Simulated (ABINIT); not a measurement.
Wanted: the native input for an ABINIT 10.8.3 (patched build) run.

* Task: relaxation of cell and atoms
* Functional: r2SCAN
* Potentials or basis: JTH PAW PBE v2.0
* Cutoff: 517 eV
* k mesh: 6 × 6 × 6
* Occupations: fermi-dirac, width 0.05 eV
* Spin: no spin polarisation
* Cell freedom (optcell): 2
* Cutoff smearing ecutsm (Ha): 0.5
* Optimiser (ionmov): 2
* Force stop (Ha/bohr): 5e-05
* Fine-grid cutoff: 1034.03 eV

BW:

```xyz
4
Lattice="1.5809 -4.2411 0.0000 1.5809 4.2411 0.0000 0.0000 0.0000 3.0951" Properties=species:S:1:pos:R:3 pbc="T T T"
W     1.5809    3.0145    0.7738
W     1.5809   -3.0145    2.3213
B     1.5809    0.5176    0.7738
B     1.5809   -0.5176    2.3213
```

The cell comes from a database or a generator and needn't be the stable form of this composition.

The input as run:

run.abi

```
# Pseudopotentials
pp_dirpath "./"
pseudos "W.GGA_PBE-JTH.xml, B.GGA_PBE-JTH.xml"

# Structure
acell 4.5261822966 4.5261822966 3.0951265 Angstrom
rprim
     0.3492802447    -0.9370183086     0.0000000000
     0.3492802447     0.9370183086     0.0000000000
     0.0000000000     0.0000000000     1.0000000000
ntypat 2
znucl 74 5
natom 4
typat 1 1 2 2
xred
     0.1446147700     0.8553852300     0.2500000000
     0.8553852300     0.1446147700     0.7500000000
     0.4389781600     0.5610218400     0.2500000000
     0.5610218400     0.4389781600     0.7500000000
chkprim 0
chksymtnons 0
tolsym 1.0e-6

# Plane-wave basis
ecut 19.0
pawecutdg 38.0
pawovlp -1

# k points
kptopt 1
ngkpt 6 6 6
nshiftk 1
shiftk 0.0 0.0 0.0

# Exchange and correlation
ixc -497498
usekden 1
pawxcdev 0

# Bands and occupations
nband 21
occopt 3
tsmear 0.00183747

# SCF cycle
nstep 100
tolvrs 1.0e-7

# Output
iomode 3
prtwf 0
prtden 0
prteig 0
prtebands 0
enunit 1
prtvol 2

# Relaxation
ionmov 2
ntime 60
tolmxf 5.0e-5
optcell 2
dilatmx 1.08
ecutsm 0.5
```

Potentials or basis: JTH PAW PBE v2.0.

Command:

```bash
$ mpirun --bind-to none -np 4 abinit run.abi > log 2>&1
```

It gave:

* Relaxed volume: 10.39 Å³/atom
* Relaxed cell: a = 4.529 Å, b = 4.529 Å, c = 3.101 Å, α = 90.00°, β = 90.00°, γ = 139.21°
* Space group after relaxing (to 0.05 Å): Cmcm (No. 63)
* Energy gained by relaxing: 0.1 meV/atom
* Ionic steps: 8
* Pressure after relaxing: 0.0 GPa
* Band gap on the k mesh: none (metal or under the smearing width)
* Valence electrons inside the program's atomic spheres: W 11.86; B 1.84

Caveat: the PAW data sets were made with another functional, which shifts forces and pressure a little.

Run time: 4.1 min on 4 MPI ranks on Arm Neoverse V2, with other jobs on the host, peak memory 0.56 GiB a rank.
